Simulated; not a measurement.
The system is NiI2.

```
CELL_PARAMETERS angstrom
1.94600 1.12352 6.54467
-1.94600 1.12352 6.54467
0.00000 -2.24705 6.54467
ATOMIC_POSITIONS crystal
I 0.75000 0.75000 0.75000
I 0.25000 0.25000 0.25000
Ni 0.00000 0.00000 0.00000
```

Alike in all runs: program unnamed; functional PBE; potentials or basis built-in PAW; cutoff 420 eV (not typed: the program's choice for these potentials); k mesh 7 × 7 × 7; occupations fermi-dirac, width 0.05 eV.

The same cell was started in several ways:

```tsv
start	free energy over the lowest (meV/atom)	net moment (μB)	site or absolute moments (μB)	gap
collinear spin, ferromagnetic start of up to 1 μB; fixed moment 1	52.7	1.00	I +0.07; Ni +0.79	-
collinear spin, ferromagnetic start of up to 1.2 μB; fixed moment 1.2	39.2	1.20	I +0.09; Ni +0.91	-
collinear spin, ferromagnetic start of up to 2 μB; fixed moment 2	0.0	2.00	I +0.23; Ni +1.29	-
collinear spin, ferromagnetic start of up to 1.5 μB; fixed moment 1.5	19.0	1.50	I +0.14; Ni +1.08	-
collinear spin, program default start; fixed moment 0	91.4	0.00	-	-
collinear spin, ferromagnetic start of up to 0.8 μB; fixed moment 0.8	65.2	0.80	I +0.05; Ni +0.65	-
collinear spin, ferromagnetic start of up to 0.2 μB; fixed moment 0.2	89.7	0.20	I +0.01; Ni +0.17	-
collinear spin, ferromagnetic start of up to 0.5 μB; fixed moment 0.5	80.6	0.50	I +0.03; Ni +0.42	-
```

All polarised runs hold their moment fixed, so the table maps the energy against it. A still lower state may exist.

Caveats: the total moment is fixed, so each spin has its own Fermi level.

Cost: 8 timed runs behind this (PBE single point; inputs of 3 atoms) took 5.2 to 11 s of wall time each (median 9.2 s), on 2 threads of Arm Neoverse V2. Launch command: `dft run input.yaml --threads 2 --pin off --max-ram 5632MiB --backend cpu --events-out ev --progress --plain --runs-dir out`. The hosts were shared, and the program was a development build.
